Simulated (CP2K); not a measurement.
Runs of CP2K 2026.2 on ZrPbO3. Symmetry: Pm-3m, No. 221, cubic system. The conventional cell has a = 4.209 Å, b = 4.209 Å, c = 4.209 Å, α = 90.00°, β = 90.00°, γ = 90.00°. Around Pb (site symmetry m-3m) lie 12 O at 2.98 Å. Around Zr (site symmetry m-3m) lie 6 O at 2.10 Å. O (site symmetry 4/mmm) has 2 Zr at 2.10 Å as nearest neighbours. The cell is a database's computed one.

```tsv
level	potentials or basis	smearing	EPS_DEFAULT	NGRIDS	points a segment of the path (NPOINTS)	bands added on the path	gap on the mesh (eV)	pressure (GPa)
r2SCAN	POTENTIAL_UZH Pb GTH-SCAN-q4, Zr GTH-SCAN-q12, O GTH-SCAN-q6; TZVP-MOLOPT-SCAN-GTH basis	fermi-dirac 0.0259 eV	1.0E-10	5	6	6	2.45	-4.3
TASK	POTENTIAL_UZH Pb GTH-SCAN-q4, Zr GTH-SCAN-q12, O GTH-SCAN-q6; TZVP-MOLOPT-SCAN-GTH basis	fermi-dirac 0.01 eV	1.0E-10	5	10	4	2.93	3.3
SCAN	POTENTIAL_UZH Pb GTH-SCAN-q4, Zr GTH-SCAN-q12, O GTH-SCAN-q6; TZVP-MOLOPT-SCAN-GTH basis	fermi-dirac 0.1 eV	1.0E-10	4	6	4	2.44	(b)
TB-mBJ	POTENTIAL_UZH Pb GTH-PBE-q4, Zr GTH-PBE-q12, O GTH-PBE-q6; TZVP-MOLOPT-PBE-GTH basis	fermi-dirac 0.1 eV	1.0E-9	5	10	4	(a)	-
```

Alike in all rows: task band structure; no spin polarisation; cell as given; k mesh 6 × 6 × 6.

Estimate the missing entries.

(a) 3.00; (b) -4.7.

Caveats: spin-orbit coupling is left out, which as a rule narrows the gap of such compounds by several tenths of an eV; the basis of atomic orbitals isn't converged, which shifts pressures, moduli and gaps; the potentials were made for another functional, which shifts forces and pressure (some runs); this is a model potential without an energy functional, so only levels have meaning (some runs).

A k mesh can miss the band edges, and the runs leave out spin-orbit coupling on Pb, Zr.

Wall times with 5 atoms in the input: r2SCAN band structure, 83 s; TASK band structure, 97 s; TB-mBJ band structure, 98 s; SCAN band structure, 1.8 min. They ran on 3 MPI ranks of Arm Neoverse V1. Launch command: `OMP_NUM_THREADS=1 mpirun -n 3 cp2k.psmp -i zrpbo3_bands.inp -o zrpbo3_bands.out`. The times give a sense of scale, and aren't a controlled comparison. The hosts were shared, so the times are rough.
